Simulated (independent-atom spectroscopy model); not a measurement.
Simulated ion backscattering from a thin film (Rutherford cross sections with L'Ecuyer screening, mean atomic weights, no energy loss or resonances); ideal resolution, and atoms about as light as the ion give no peak. Conditions: 2 MeV ⁴He ions, scattering angle 165°.

Problem. Which composition gives this spectrum?

```
energy (keV)  relative intensity
        1561                26.8
        1621                34.8
        1783               100.0
```

In this model the signal per atom, relative to the largest, is 0.268 for the peak at 1561, 0.348 for the peak at 1621, 1.00 for the peak at 1783.

A. BaCu₆As₂
B. BaCu₈As₄
C. BaCuAs
D. BaCu₂As₂

Solution. C. Assignments: 1561 Cu, 1621 As, 1783 Ba. Intensity over signal per atom gives Cu 26.8/0.268 ≈ 100, As 34.8/0.348 ≈ 100, Ba 100.0/1.00 ≈ 100, in the ratio 1 : 1 : 1.
